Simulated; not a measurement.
**Run, KVF3**

The input, for the program (plane waves, PAW):

```yaml
crystal:
  lattice:
    - [4.120464, 0.0, 0.0]
    - [0.0, 4.120464, 0.0]
    - [0.0, 0.0, 4.120464]
  atoms:
    - { symbol: V, position: [0.5, 0.5, 0.5] }
    - { symbol: F, position: [0.5, 0.5, 0.0] }
    - { symbol: F, position: [0.0, 0.5, 0.5] }
    - { symbol: F, position: [0.5, 0.0, 0.5] }
    - { symbol: K, position: [0.0, 0.0, 0.0] }
  symmetry: { tolerance: 0.0003 }
kpoints:
  mp_grid: { grid: [8, 8, 8], shift: [0, 0, 0] }
  band_path:
    path:
      - [0.0, 0.0, 0.0]
      - [0.0, 0.5, 0.0]
      - [0.5, 0.5, 0.0]
      - [0.0, 0.0, 0.0]
      - [0.5, 0.5, 0.5]
      - [0.0, 0.5, 0.0]
      - [0.5, 0.5, 0.5]
      - [0.5, 0.5, 0.0]
    npoints: 8
magnetization:
  spin_polarized: false
scf:
  occupations: { method: fermi_dirac }
  lower_state_search: "off"
  max_iter: 200
hamiltonian:
  pseudopotentials: { kind: paw }
  xc: pbe
basis:
  ecutwfc: 420
  fft_grid_basis: typed
output:
  forces: true
  stress: true
  eigenvalues: true
  bader: true
  populations: true
  elf: true
  write_potential: true
  volumetric_format: npy
  dos:
    e_range: [-12, 8]
    de: 0.05
    projected: { site_lists: { F: [F], K: [K], V: [V] } }
checkpoint:
  read: saved_state
```

The saved state is an earlier solution for the same cell, perhaps on another mesh. 

Excerpt of what it printed:

```
SCF iter   1: F=—  Δρ=9.62e-4  dr2=2.58e-4
SCF iter   2: F=—  Δρ=4.94e-4  dr2=1.11e-4
SCF iter   3: F=—  Δρ=1.95e-4  dr2=3.27e-5
SCF iter   4: F=—  Δρ=1.27e-4  dr2=1.21e-5
SCF iter   5: F=—  Δρ=3.33e-5  dr2=4.20e-7
SCF iter   6: F=-6878.7014 eV  Δρ=1.30e-5  dr2=4.91e-8
Free energy (F): -6878.7014 eV
Harris-Foulkes:  -6878.7014 eV  (|F-HF|=2.37e-8)
Internal energy: -6878.4793 eV  (E = F + TS)
E sigma→0 (E₀):  -6878.5903 eV
Entropy (-TS):   -0.2221 eV (-44.412 meV/atom)
Fermi energy:    9.7510 eV
--- Per-component energies (eV) ---
  E_band       = -407.4989
  E_kinetic    = 1209.7397
  E_local      = -3668.1153  (includes V_loc(G=0)·N_el)
  E_nonlocal   = 193.4976
  E_hartree    = 1460.6563
  E_xc         = -503.5028
  E_vxc        = -634.9876  (∫ρ·V_xc dr)
  E_paw        = -2499.1357  (= ΣΔE_a)
  E_vpaw       = -428.9645  (= ΣTr[D̂ρ^β])
  E_aug_tail   = 0.0064  (compensation charges beyond the density's cutoff)
  E_ewald      = -3071.6255
  E_smearing   = -0.2221  (= −TS)
--- Stress (GPa, compression-positive) ---
       -0.1897       0.0000       0.0000
        0.0000      -0.1897       0.0000
        0.0000       0.0000      -0.1897
  P = ⅓ Tr σ = -0.1897 GPa (-1.897 kbar)
--- Löwdin populations: 5 sites ---
  site symbol       q [e]
     0      V     11.9700
     1      F      7.5772
     2      F      7.5772
     3      F      7.5772
     4      K      8.1602
  spilling = 0.0032 (of n_electrons = 43.0000)
--- Bader charges: 5 sites ---
  site symbol  charge [e]  shift [e]
     0      V      1.5398     0.0020
     1      F     -0.8054     0.0007
     2      F     -0.8054     0.0007
     3      F     -0.8054     0.0007
     4      K      0.8763     0.0000
```

Origin: a database entry at a rescaled volume. Caveats: no spin polarisation, so a magnetic state may lie lower.

Timing: the run behind this (5 atoms in its input) took 31 s of wall time on one thread (processor not recorded). The program was a development build.
